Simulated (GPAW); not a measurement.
# ZrRu (Pm-3m) in GPAW: convergence with k mesh

Aim: find how far k mesh must go before the results for ZrRu settle, at PBEsol+D4. This setting moves, with any that are tied to it; all else stays.

Program: GPAW 26.7.0. These are calculated values, not measurements. Logs are shortened: lines on timing, memory, paths and dates and some standing lists are left out, and cuts for length are marked. The log counts tension as positive stress, the text compression.

## Step 1: The structure

The structure is cubic, space group Pm-3m (No. 221). The conventional cell has a = 3.253 Å, b = 3.253 Å, c = 3.253 Å, α = 90.00°, β = 90.00°, γ = 90.00°. Ru (site symmetry m-3m) is surrounded by 8 Zr at 2.82 Å. Around Zr (site symmetry m-3m) lie 8 Ru at 2.82 Å.

## Step 2: With k mesh 2 × 2 × 2

Contents of run.py:

```python
import json
import numpy as np
from ase import Atoms
from ase.calculators.mixing import SumCalculator
from ase.constraints import FixSymmetry
from ase.io import read, write
from ase.optimize import BFGS
from dftd4.ase import DFTD4
from phonopy import Phonopy
from phonopy.structure.atoms import PhonopyAtoms
from gpaw import GPAW, PW, setup_paths

setup_paths.insert(0, '.')

atoms = read('POSCAR')

calc = GPAW(mode=PW(450),
            xc='PBEsol',
            kpts={'size': (2, 2, 2), 'gamma': True},
            occupations={'name': 'fermi-dirac', 'width': 0.05},
            nbands=27,
            convergence={'density': 1e-06, 'eigenstates': 1e-09},
            maxiter=150,
            txt='gpaw.txt')
atoms.calc = SumCalculator([calc, DFTD4(method='pbesol')])
atoms.set_constraint(FixSymmetry(atoms))
BFGS(atoms, trajectory='relax.traj', logfile='-').run(fmax=0.005, steps=40)
atoms.set_constraint()
energy = atoms.get_potential_energy()
forces = atoms.get_forces()
stress = atoms.get_stress()
calc.write('gs.gpw')
write('result.traj', atoms)
print('Cell:', atoms.cell.cellpar().round(4))
print(atoms.get_scaled_positions().round(5))

def force_constants(scale):
    unit = PhonopyAtoms(symbols=atoms.get_chemical_symbols(), cell=atoms.cell[:] * scale**(1 / 3),
                        scaled_positions=atoms.get_scaled_positions())
    ph = Phonopy(unit, supercell_matrix=np.diag([1, 1, 1]), primitive_matrix=np.eye(3), symprec=1e-4)
    ph.generate_displacements(distance=0.02)
    forces = []
    for i, sc in enumerate(ph.supercells_with_displacements):
        a = Atoms(sc.symbols, cell=sc.cell, scaled_positions=sc.scaled_positions, pbc=True)
        c = GPAW(mode=PW(450),
                 xc='PBEsol',
                 kpts={'size': (2, 2, 2), 'gamma': True},
                 occupations={'name': 'fermi-dirac', 'width': 0.05},
                 nbands=27,
                 convergence={'density': 1e-06, 'eigenstates': 1e-09},
                 maxiter=150,
                 txt=f'disp-{scale:.3f}-{i:02d}.txt')
        a.calc = SumCalculator([c, DFTD4(method='pbesol')])
        f = a.get_forces()
        forces.append(f - f.mean(axis=0))
        print(f'displacement {i}: drift', f.mean(axis=0).round(5), flush=True)
    ph.forces = forces
    ph.produce_force_constants()
    ph.symmetrize_force_constants()
    return ph

qpoints = [[0.0, 0.0, 0.0]]
results = {}
for scale in [1.0]:
    ph = force_constants(scale)
    ph.run_qpoints(qpoints)
    nu = ph.qpoints.frequencies * 33.35641  # THz to cm^-1
    results[f'{scale:.3f}'] = nu.tolist()
    for qp, f in zip(qpoints, nu):
        print(scale, np.round(qp, 4), f.round(2))
json.dump(results, open('phonons.json', 'w'))
```

Contents of POSCAR:

```
ZrRu
1.0
    3.2530000000      0.0000000000      0.0000000000
    0.0000000000      3.2530000000      0.0000000000
    0.0000000000      0.0000000000      3.2530000000
Ru Zr
1 1
Direct
    0.0000000000      0.0000000000      0.0000000000
    0.5000000000      0.5000000000      0.5000000000
```

Potentials or basis: PAW data sets generated in the run's folder for this functional, pw.

Run with:

```
$ gpaw-setup -f PBEsol Ru Zr
$ OMP_NUM_THREADS=1 python run.py
```

It took 20 s on 1 thread of Arm Neoverse V1, shared host; peak memory 0.19 GiB.

What came out:

| Item | Value |
| --- | --- |
| Free energy | -18.7746 eV |
| Pressure after relaxing | -9.6 GPa |
| Band gap on the k mesh | none (metal or under the smearing width) |
| Highest phonon frequency at Γ | 169 cm⁻¹ |
| Dispersion energy per atom | -0.201 eV |

## Step 3: With k mesh 3 × 3 × 3

run.py: that of step 2 with these lines changed.

```diff
@@ -18,3 +18,3 @@
             xc='PBEsol',
-            kpts={'size': (2, 2, 2), 'gamma': True},
+            kpts={'size': (3, 3, 3), 'gamma': True},
             occupations={'name': 'fermi-dirac', 'width': 0.05},
@@ -47,3 +47,3 @@
                  xc='PBEsol',
-                 kpts={'size': (2, 2, 2), 'gamma': True},
+                 kpts={'size': (3, 3, 3), 'gamma': True},
                  occupations={'name': 'fermi-dirac', 'width': 0.05},
```

POSCAR is that of step 2.

Potentials or basis: PAW data sets generated in the run's folder for this functional, pw.

Run with:

```
$ gpaw-setup -f PBEsol Ru Zr
$ OMP_NUM_THREADS=1 python run.py
```

Run time: 17 s. Hardware: 1 thread of Arm Neoverse V1, shared host; peak memory 0.19 GiB.

Results:

```
Free energy                                             : -20.1238 eV
Pressure after relaxing                                 : -6.3 GPa
Band gap on the k mesh                                  : 0.71 eV, direct
Highest phonon frequency at Γ, LO-TO splitting left out : 59 cm⁻¹
Dispersion energy per atom                              : -0.201 eV
```

## Step 4: With k mesh 4 × 4 × 4

run.py: that of step 3 with these lines changed.

```diff
@@ -18,3 +18,3 @@
             xc='PBEsol',
-            kpts={'size': (3, 3, 3), 'gamma': True},
+            kpts={'size': (4, 4, 4), 'gamma': True},
             occupations={'name': 'fermi-dirac', 'width': 0.05},
@@ -47,3 +47,3 @@
                  xc='PBEsol',
-                 kpts={'size': (3, 3, 3), 'gamma': True},
+                 kpts={'size': (4, 4, 4), 'gamma': True},
                  occupations={'name': 'fermi-dirac', 'width': 0.05},
```

POSCAR is that of step 3.

Run with:

```
$ gpaw-setup -f PBEsol Ru Zr
$ OMP_NUM_THREADS=1 python run.py
```

Run time: 27 s. Hardware: 1 thread of Arm Neoverse V1, shared host; peak memory 0.2 GiB.

It converged, with:

```
Free energy                   : -19.8037 eV
Pressure after relaxing       : -5.8 GPa
Band gap on the k mesh        : none (metal or under the smearing width)
Highest phonon frequency at Γ : 187 cm⁻¹
Dispersion energy per atom    : -0.201 eV
```

## Step 5: With k mesh 5 × 5 × 5

run.py: that of step 4 with these lines changed.

```diff
@@ -18,3 +18,3 @@
             xc='PBEsol',
-            kpts={'size': (4, 4, 4), 'gamma': True},
+            kpts={'size': (5, 5, 5), 'gamma': True},
             occupations={'name': 'fermi-dirac', 'width': 0.05},
@@ -47,3 +47,3 @@
                  xc='PBEsol',
-                 kpts={'size': (4, 4, 4), 'gamma': True},
+                 kpts={'size': (5, 5, 5), 'gamma': True},
                  occupations={'name': 'fermi-dirac', 'width': 0.05},
```

POSCAR is that of step 4.

Run with:

```
$ gpaw-setup -f PBEsol Ru Zr
$ OMP_NUM_THREADS=1 python run.py
```

Run time: 27 s. Hardware: 1 thread of Arm Neoverse V1, shared host; peak memory 0.2 GiB.

It converged, with:

```
Free energy                   : -20.0170 eV
Pressure after relaxing       : -7.6 GPa
Band gap on the k mesh        : none (metal or under the smearing width)
Highest phonon frequency at Γ : 173 cm⁻¹
Dispersion energy per atom    : -0.201 eV
```

## Step 6: With k mesh 6 × 6 × 6

run.py: that of step 5 with these lines changed.

```diff
@@ -18,3 +18,3 @@
             xc='PBEsol',
-            kpts={'size': (5, 5, 5), 'gamma': True},
+            kpts={'size': (6, 6, 6), 'gamma': True},
             occupations={'name': 'fermi-dirac', 'width': 0.05},
@@ -47,3 +47,3 @@
                  xc='PBEsol',
-                 kpts={'size': (5, 5, 5), 'gamma': True},
+                 kpts={'size': (6, 6, 6), 'gamma': True},
                  occupations={'name': 'fermi-dirac', 'width': 0.05},
```

POSCAR is that of step 5.

Potentials or basis: PAW data sets generated in the run's folder for this functional, pw.

Run with:

```
$ gpaw-setup -f PBEsol Ru Zr
$ OMP_NUM_THREADS=1 python run.py
```

Wall time 45 s (1 thread of Arm Neoverse V1, shared host); peak memory 0.23 GiB.

It converged, with:

```yaml
Free_energy: -19.9022 eV
Pressure_after_relaxing: -7.5 GPa
Band_gap_on_the_k_mesh: none (metal or under the smearing width)
Highest_phonon_frequency_at_Γ: 181 cm⁻¹
Dispersion_energy_per_atom: -0.201 eV
```

## Step 7: With k mesh 7 × 7 × 7

run.py: that of step 6 with these lines changed.

```diff
@@ -18,3 +18,3 @@
             xc='PBEsol',
-            kpts={'size': (6, 6, 6), 'gamma': True},
+            kpts={'size': (7, 7, 7), 'gamma': True},
             occupations={'name': 'fermi-dirac', 'width': 0.05},
@@ -47,3 +47,3 @@
                  xc='PBEsol',
-                 kpts={'size': (6, 6, 6), 'gamma': True},
+                 kpts={'size': (7, 7, 7), 'gamma': True},
                  occupations={'name': 'fermi-dirac', 'width': 0.05},
```

POSCAR is that of step 6.

Potentials or basis: PAW data sets generated in the run's folder for this functional, pw.

Run with:

```
$ gpaw-setup -f PBEsol Ru Zr
$ OMP_NUM_THREADS=1 python run.py
```

gpaw.txt:

```text
__  _  _
 | _ |_)|_||  |
 |__||  | ||/\| - 26.7.0

Input parameters:
  mode=PW(ecut=450.00000000000006),
  convergence={'density': 1e-06, 'eigenstates': 1e-09},
  kpts=MonkhorstPack(size=(7, 7, 7), gamma=True),
  maxiter=150,
  nbands=27,
  occupations=Occupations(name='fermi-dirac', width=0.05),
  xc=XC(name='PBEsol')

Diagonalizing LCAO Hamiltonian
Converting LCAO to pw mode
   .-------.
  /|       |
 * |       |
 | |  Zr   |
 | .-------.
 |/       /
 Ru------*

Atoms  # Å, Bohr magnetons
|   | symbol |        x |        y |        z |    initial magnetic moments |
|---|--------|----------|----------|----------|-----------------------------|
| 0 |     Ru | 0.000000 | 0.000000 | 0.000000 | ( 0.0000,  0.0000,  0.0000) |
| 1 |     Zr | 1.626500 | 1.626500 | 1.626500 | ( 0.0000,  0.0000,  0.0000) |

Unit cell  # Å
| periodic |        x |        y |        z |  lengths |    angles |
|----------|----------|----------|----------|----------|-----------|
|      yes | 3.253000 | 0.000000 | 0.000000 | 3.253000 | 90.000000 |
|      yes | 0.000000 | 3.253000 | 0.000000 | 3.253000 | 90.000000 |
|      yes | 0.000000 | 0.000000 | 3.253000 | 3.253000 | 90.000000 |

Number of symmetries: 48
Symmetry operations  # r_c * U_cc + t_c -> r_c
|    | kind |            matrix            |
|----|------|------------------------------|
|  0 |  E   |  1, 0, 0,  0, 1, 0,  0, 0, 1 |
|  1 |  σ   |  1, 0, 0,  0, 1, 0,  0, 0,-1 |
|  2 |  σ   |  1, 0, 0,  0, 0, 1,  0, 1, 0 |
|  3 |  C4  |  1, 0, 0,  0, 0, 1,  0,-1, 0 |
|  4 |  C4  |  1, 0, 0,  0, 0,-1,  0, 1, 0 |
|  5 |  σ   |  1, 0, 0,  0, 0,-1,  0,-1, 0 |
|  6 |  σ   |  1, 0, 0,  0,-1, 0,  0, 0, 1 |
|  7 |  C2  |  1, 0, 0,  0,-1, 0,  0, 0,-1 |
|  8 |  σ   |  0, 1, 0,  1, 0, 0,  0, 0, 1 |
|  9 |  C2  |  0, 1, 0,  1, 0, 0,  0, 0,-1 |
| 10 |  C3  |  0, 1, 0,  0, 0, 1,  1, 0, 0 |
| 11 |  S6  |  0, 1, 0,  0, 0, 1, -1, 0, 0 |
| 12 |  S6  |  0, 1, 0,  0, 0,-1,  1, 0, 0 |
| 13 |  C3  |  0, 1, 0,  0, 0,-1, -1, 0, 0 |
| 14 |  C4  |  0, 1, 0, -1, 0, 0,  0, 0, 1 |
| 15 |  S4  |  0, 1, 0, -1, 0, 0,  0, 0,-1 |
| 16 |  C3  |  0, 0, 1,  1, 0, 0,  0, 1, 0 |
| 17 |  S6  |  0, 0, 1,  1, 0, 0,  0,-1, 0 |
| 18 |  σ   |  0, 0, 1,  0, 1, 0,  1, 0, 0 |
| 19 |  C4  |  0, 0, 1,  0, 1, 0, -1, 0, 0 |
| 20 |  C2  |  0, 0, 1,  0,-1, 0,  1, 0, 0 |
| 21 |  S4  |  0, 0, 1,  0,-1, 0, -1, 0, 0 |
| 22 |  S6  |  0, 0, 1, -1, 0, 0,  0, 1, 0 |
| 23 |  C3  |  0, 0, 1, -1, 0, 0,  0,-1, 0 |
| 24 |  S6  |  0, 0,-1,  1, 0, 0,  0, 1, 0 |
| 25 |  C3  |  0, 0,-1,  1, 0, 0,  0,-1, 0 |
| 26 |  C4  |  0, 0,-1,  0, 1, 0,  1, 0, 0 |
| 27 |  σ   |  0, 0,-1,  0, 1, 0, -1, 0, 0 |
| 28 |  S4  |  0, 0,-1,  0,-1, 0,  1, 0, 0 |
| 29 |  C2  |  0, 0,-1,  0,-1, 0, -1, 0, 0 |
| 30 |  C3  |  0, 0,-1, -1, 0, 0,  0, 1, 0 |
| 31 |  S6  |  0, 0,-1, -1, 0, 0,  0,-1, 0 |
| 32 |  C4  |  0,-1, 0,  1, 0, 0,  0, 0, 1 |
| 33 |  S4  |  0,-1, 0,  1, 0, 0,  0, 0,-1 |
| 34 |  S6  |  0,-1, 0,  0, 0, 1,  1, 0, 0 |
| 35 |  C3  |  0,-1, 0,  0, 0, 1, -1, 0, 0 |
| 36 |  C3  |  0,-1, 0,  0, 0,-1,  1, 0, 0 |
| 37 |  S6  |  0,-1, 0,  0, 0,-1, -1, 0, 0 |
| 38 |  σ   |  0,-1, 0, -1, 0, 0,  0, 0, 1 |
| 39 |  C2  |  0,-1, 0, -1, 0, 0,  0, 0,-1 |
| 40 |  σ   | -1, 0, 0,  0, 1, 0,  0, 0, 1 |
| 41 |  C2  | -1, 0, 0,  0, 1, 0,  0, 0,-1 |
| 42 |  C2  | -1, 0, 0,  0, 0, 1,  0, 1, 0 |
| 43 |  S4  | -1, 0, 0,  0, 0, 1,  0,-1, 0 |
| 44 |  S4  | -1, 0, 0,  0, 0,-1,  0, 1, 0 |
| 45 |  C2  | -1, 0, 0,  0, 0,-1,  0,-1, 0 |
| 46 |  C2  | -1, 0, 0,  0,-1, 0,  0, 0, 1 |
| 47 |  i   | -1, 0, 0,  0,-1, 0,  0, 0,-1 |

BZ-sampling:
  Number of BZ points: 343
  Number of IBZ points: 20

  Monkhorst-Pack size: [7, 7, 7]
  Monkhorst-Pack shift: [0, 0, 0]

K-points  # in reciprocal-cell coordinates
|     |                                coordinates |     weight |
|-----|--------------------------------------------|------------|
|   0 | (  0.00000000,   0.00000000,   0.00000000) | 0.00291545 |
|   1 | (  0.14285714,   0.00000000,   0.00000000) | 0.01749271 |
|   2 | (  0.14285714,   0.14285714,   0.00000000) | 0.03498542 |
[... 9 lines left out ...]

Plane wave coefficients: 756
Cutoff: 450.00000000000006 eV

Spin-components: 1 (collinear spins)
Bands:           27
Projectors:      12
Spin-degeneracy: 2
Datatype:        complex128

Parallelization:
  kpt:    1
  domain: 1
  band:   1

Density:
  Valence electrons: 28.0
  Components: 1
  Grid points: [16 16 16]
  Charge: 0.0  # |e|

Potential:
  Grid points: [16 16 16]

species:
  Ru:
    name:    Ruthenium
    Z:       44.0
    valence: 16
    core:    28
    charge:  0.0  # [|e|]
    compensation charges:
      type: gauss
      rc: 0.39  # [Å]
      lmax: 2
    cutoffs:
      filter: 2.16  # [Å]
      core: 1.30  # [Å]
    projectors
    | kind |    occ | energy [eV] | rcut [Å] |
    |------|--------|-------------|----------|
    |   4s |  2.000 |     -76.260 |    1.281 |
    |   5s |  1.000 |      -4.265 |    1.281 |
    |   4p |  6.000 |     -46.387 |    1.286 |
    |   5p |  0.000 |      -0.866 |    1.286 |
    |   4d |  7.000 |      -5.218 |    1.254 |
    |    d |        |      21.994 |    1.254 |

    Using partial waves for Ru as LCAO basis

  Zr:
    name:    Zirconium
    Z:       40.0
    valence: 12
    core:    28
    charge:  0.0  # [|e|]
    compensation charges:
      type: gauss
      rc: 0.40  # [Å]
      lmax: 2
    cutoffs:
      filter: 2.39  # [Å]
      core: 1.59  # [Å]
    projectors
    | kind |    occ | energy [eV] | rcut [Å] |
    |------|--------|-------------|----------|
    |   4s |  2.000 |     -54.429 |    1.323 |
    |   5s |  2.000 |      -4.463 |    1.323 |
    |   4p |  6.000 |     -32.434 |    1.334 |
    |   5p |  0.000 |      -1.454 |    1.334 |
    |   4d |  2.000 |      -3.613 |    1.244 |
    |    d |        |      23.598 |    1.244 |

    Using partial waves for Zr as LCAO basis

Reference energy: -221019.889626  # eV

eigensolver:
  PPCG
  Converge bands: occupied
  niter=2

density mixing:
  MSR1-Mixer
  Pratt-step length: 0.05
  Maximum mixing coefficient: 0.75
  Old densities: 10
  SVD Regularization: 0.005
  Good broyden scale: 1.0
  Trust region scale: 1.0
  Backstep threshold: 4.0
  History deletion threshold: 6.0
  Fourier metric: weight=20.0, sigma=0.015

occupation numbers:
  Fermi-Dirac:
    width: 0.0500  # eV

poisson solver:
  ecut: 3600.0000000000005  # eV

xc functional:
  name: PBEsol with 2 nearest neighbor stencil

convergence criteria:
- Maximum integral of absolute [dens]ity change: 1e-06 electrons / valence electron
- Maximum integral of absolute [eigenst]ate change: 1e-09 eV^2 / valence electron
- Maximum [total energy] change in last 3 cyles: 0.0005 eV / valence electron
maximum number of iterations: 150

SCF iterations
|iter     | |      energy | eigst |  dens |
|---------|-|-------------|-------|-------|
|iter:   1| |  -20.945885 | +0.10 |       |
|iter:   2| |  -20.373476 | -2.12 | -1.05 |
|iter:   3| |  -19.698025 | -2.00 | -1.15 |
|iter:   4| |  -19.560763 | -2.35 | -1.48 |
|iter:   5| |  -19.549854 | -3.24 | -1.87 |
|iter:   6| |  -19.550378c| -4.07 | -2.28 |
|iter:   7| |  -19.550358c| -5.69 | -3.29 |
|iter:   8| |  -19.550358c| -7.44 | -3.92 |
|iter:   9| |  -19.550357c| -8.26 | -4.61 |
|iter:  10| |  -19.550357c|-10.30c| -5.27 |
|iter:  11| |  -19.550357c| -9.69c| -5.78 |
|iter:  12| |  -19.550357c|-11.04c| -6.93c|

Converged in 12 steps
Energy contributions relative to reference atoms: (reference = -221019.889626)

Energy contributions:
  Kinetic:          -0.444066
  Coulomb:          -3.912101
  Zero:              0.073203
  External:          0.000000
  Xc:              -15.263000
  Entropy:          -0.008786
  Spinorbit:         0.000000
  ----------------------------
  Free energy:     -19.554750
  Extrapolated:    -19.550357

dipole moment: (-11.355598, -11.355598, -11.355598)  # |e|*Ang

Fermi level: 11.608
Eigenvalues  # (at kpt = [0.000, 0.000, 0.000])
| band index |      eig [eV] | occ [0-2] |
|------------|---------------|-----------|
|          0 |       -60.771 |     2.000 |
|        ... |               |           |
|          6 |       -14.980 |     2.000 |
|          7 |       -14.980 |     2.000 |
|          8 |         4.920 |     2.000 |
|          9 |         6.869 |     2.000 |
|         10 |         6.869 |     2.000 |
|         11 |        10.085 |     2.000 |
[... 8 lines left out ...]
|         20 |        20.158 |     0.000 |
|         21 |        20.158 |     0.000 |
|        ... |               |           |
|         26 |        30.660 |     0.000 |

No gap
No difference between direct/indirect transitions

Forces  # eV/Ang
|       x |       y |       z |
|---------|---------|---------|
| 0.00000 | 0.00000 | 0.00000 |  # Ru   0
| 0.00000 | 0.00000 | 0.00000 |  # Zr   1

Stress tensor  # eV/Ang^3
|        x |        y |        z |
|----------|----------|----------|
| 0.033393 | 0.000000 | 0.000000 |
| 0.000000 | 0.033393 | 0.000000 |
| 0.000000 | 0.000000 | 0.033393 |

# Writing to gs.gpw (mode='')
```

Wall time 45 s (1 thread of Arm Neoverse V1, shared host); peak memory 0.23 GiB.

Results:

- Free energy: -19.9565 eV
- Pressure after relaxing: -7.1 GPa
- Band gap on the k mesh: none (metal or under the smearing width)
- Highest phonon frequency at Γ: 175 cm⁻¹
- Dispersion energy per atom: -0.201 eV

## Step 8: Summary

| k mesh | energy less the tightest run, at zero smearing (meV/atom) | pressure (GPa) | gap on the mesh (eV) | highest phonon frequency (cm⁻¹) | SCF cycles | CPU time (s) | peak memory (GiB) |
| --- | --- | --- | --- | --- | --- | --- | --- |
| 2 × 2 × 2 | 598.28 | -9.61 | 0.000 | 169 | 15 | 20 | 0.19 |
| 3 × 3 × 3 | -85.75 | -6.25 | 0.713 | 59 | 11 | 17 | 0.19 |
| 4 × 4 × 4 | 77.14 | -5.85 | 0.000 | 187 | 11 | 27 | 0.2 |
| 5 × 5 × 5 | -30.79 | -7.58 | 0.000 | 173 | 11 | 27 | 0.2 |
| 6 × 6 × 6 | 27.28 | -7.54 | 0.000 | 181 | 12 | 45 | 0.23 |
| 7 × 7 × 7 | 0.00 | -7.12 | 0.000 | 175 | 12 | 45 | 0.23 |

Against the tightest run, the gap on the mesh stays within 0.01 eV from 4 × 4 × 4 on. Not settled before the last step: the energy (to 1 meV/atom), the pressure (to 0.1 GPa), the highest phonon frequency (to 2 cm⁻¹). Meshes of other sizes hit other points, so gaps and Fermi surfaces needn't settle smoothly. The tightest run that finished is the yardstick and may itself not be fully converged.

Caveats: the cell is more than 3 GPa from zero pressure, which shifts response properties; the cutoff is short for stress and forces, so pressures can be off by a GPa or more; pairwise dispersion overbinds metals, which lowers pressure and volume.
